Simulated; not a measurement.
**NMR crystallography of VBiO4: given against relaxed positions**

Start: an entry of the Crystallography Open Database (COD).

```cif
data_VBiO4
_symmetry_space_group_name_H-M 'I4_1/amd:1'
_symmetry_Int_Tables_number 141
_cell_length_a 7.3030
_cell_length_b 7.3030
_cell_length_c 6.5840
_cell_angle_alpha 90.000
_cell_angle_beta 90.000
_cell_angle_gamma 90.000
loop_
_atom_site_label
_atom_site_type_symbol
_atom_site_symmetry_multiplicity
_atom_site_Wyckoff_symbol
_atom_site_fract_x
_atom_site_fract_y
_atom_site_fract_z
V V 4 b 0.0000 0.0000 0.5000
Bi Bi 4 a 0.0000 0.5000 0.2500
O O 16 h 0.5000 0.3220 0.8330
```

One atom of each set is listed; the run and its k-mesh use a cell of 12 atoms with edges of 6.12, 6.12, 6.12 Å.

Computed with an electronic-structure code: DFT, PBE, plane waves and PAW, scalar-relativistic, 420 eV cutoff, Γ-centred 4×4×4 k-points, Fermi–Dirac smearing 0.02 eV.

The largest force at the start is 1.1 eV/Å. Relaxing the ions at fixed cell moves them by 0.027 Å at most (atom 11, O) and 0.022 Å rms. End positions:

V (0.0000, 0.0000, 0.5000)
Bi (0.0000, 0.5000, 0.2500)
O (0.5000, 0.3183, 0.8325)

```
site  moved (Å)  first shell before   first shell after  V_zz before (10²¹ V/m²)  η before
   V      0.000       4 O at 1.70 Å       4 O at 1.73 Å                    -3.83      0.00
  Bi      0.000  8 O at 2.41–2.55 Å  8 O at 2.39–2.56 Å                    12.17      0.00
   O      0.027       1 V at 1.70 Å       1 V at 1.73 Å                    -3.27      0.51
```

Question: How do the gradients change?

Answer: 

```tsv
site	V_zz after	η after	change of V_zz
V	-3.16	0.00	+0.67
Bi	13.85	0.00	+1.68
O	-3.45	0.59	-0.18
```

The largest change of V_zz is on Bi, from 12.17 to 13.85. In per cent, |V_zz| changes by -17 on V, +14 on Bi, +6 on O (all sites that start above 0.5).

Spin–orbit coupling is left out, which by the program's warning shifts gradients at and beside heavy atoms such as Bi by some per cent, and by up to a factor of two.

Run times: of two timed runs behind this (inputs of 12 atoms), the shorter took 10 s of wall time and the longer 25 s, on one thread of Intel Xeon Platinum 8488C (Sapphire Rapids). Launch command: `dft run input.yaml --threads 1 --pin off --max-ram 2560MiB --backend cpu --events-out ev --progress --plain --runs-dir out`. The hosts were shared with other jobs. The program was a development build.
